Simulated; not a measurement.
# ScAl3: the effect of target pressure

Crystal: ScAl3.

```
Sc Al
1.0
     4.08781    0.00000    0.00000
     0.00000    4.08781    0.00000
     0.00000    0.00000    4.08781
Sc Al
1 3
Direct
  0.00000 0.00000 0.00000
  0.50000 0.50000 0.00000
  0.00000 0.50000 0.50000
  0.50000 0.00000 0.50000
```

The cell is a database's computed one.

Alike in all runs:

- Program: an electronic-structure code
- Task: relaxation of cell and atoms
- Functional: PBEsol
- Potentials or basis: built-in PAW
- Cutoff: 420 eV (not typed: the program's choice for these potentials)
- k mesh: 7 × 7 × 7
- Occupations: fermi-dirac, width 0.05 eV
- Spin: no spin polarisation

Each run relaxes the cell or the atoms first.

```tsv
target pressure	relaxed volume (Å³/atom)
0 GPa	?
2 GPa	16.52
5 GPa	16.06
10 GPa	15.41
20 GPa	14.40
30 GPa	13.63
```

**Question.** What does the run with target pressure 0 GPa give?

**Answer.** Relaxed volume 16.87 Å³/atom.

Worked out: In Murnaghan's law V^(-B') rises as a straight line in P. The other rows fit best with B' = 3.5, V0 = 16.85 Å³/atom and B0 = 95 GPa, which gives 16.85 Å³/atom at 0 GPa, against the run's 16.87.

Caveats: the plane-wave basis is chosen anew once the cell has moved, so the energies of steps on either side of that aren't comparable; the PAW data sets come from PBE, with cores solved anew for the run's functional, which leaves a small shift of forces and pressure; the volume moved by over 15 % (some runs).

Run times: 6 timed runs behind this (PBEsol cell relaxation; inputs of 4 atoms) needed 5.2 to 10 s of wall time each (median 8.7 s), on 2 threads of Arm Neoverse N1. Launch command: `dft run input.yaml --threads 2 --pin off --max-ram 5632MiB --backend cpu --events-out ev --progress --plain --runs-dir out`. The hosts were shared, so the times are rough. The program was a development build.
